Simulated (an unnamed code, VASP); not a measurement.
Co: VASP and the unnamed code over several settings

```xyz
4
Lattice="2.4540 0.0000 0.0000 -1.2270 2.1252 0.0000 0.0000 0.0000 8.0339" Properties=species:S:1:pos:R:3 pbc="T T T"
Co    1.2270    0.7084    6.0255
Co    0.0000    0.0000    4.0170
Co    0.0000    1.4168    2.0085
Co    0.0000    0.0000    0.0000
```

Change from the starting cell: volume scaled by 0.98.

Single points on this cell with VASP 6.6.1 and the unnamed code. Each row is one pair of runs. Alike in all rows: spin: collinear, ferromagnetic start; k mesh: 12 × 12 × 4; smearing: fermi-dirac, width 0.05 eV; VASP's potentials, cutoff: VASP PAW PBE potentials, release 64 (Co), 520 eV.

```csv
level,"unnamed code's potentials, cutoff","gap on the k mesh at the Fermi level (eV), VASP","gap on the k mesh at the Fermi level (eV), the unnamed code","pressure (GPa), VASP","pressure (GPa), the unnamed code","largest component of the traceless stress (GPa), VASP","largest component of the traceless stress (GPa), the unnamed code"
PBE,"JTH PAW, 1320 eV",none,none,8.5,9.8,2.62,2.70
PBE,"unnamed-code PAW, 420 eV",none,none,8.5,9.5,2.62,2.70
PBE,"unnamed-code PAW polarizable, 420 eV",none,none,8.5,9.5,2.62,2.68
PBE,"SPMS NC, 844 eV",none,none,8.5,9.4,2.62,2.69
PBE,"unnamed-code PAW earlier set, 1000 eV",none,none,8.5,9.4,2.62,2.69
PBE,"PseudoDojo standard (PBE files), 1306 eV",none,none,8.5,9.9,2.62,2.80
PBEsol,"unnamed-code PAW, 420 eV",none,none,-2.3,-1.3,2.63,2.72
```

Pressure (GPa): the two programs differ by at most 1.46; largest component of the traceless stress (GPa): the two programs differ by at most 0.183.

A gap of «none» marks a metal or a gap that the smearing closes.

Caveats: the PAW data sets were made with another functional, which shifts forces and pressure a little (VASP); the PAW data sets come from PBE, with cores solved anew for the run's functional, which leaves a small shift of forces and pressure (unnamed code).

Wall times: PBEsol single point in the unnamed code, 13 s on one thread; PBE single point in the unnamed code (6 runs), 14 to 85 s each on 1 to 2 threads. They ran on various AMD EPYC, Arm Neoverse and Intel Xeon processors. Each time covers all that its run computed. The hosts were shared, and the unnamed code was a development build.
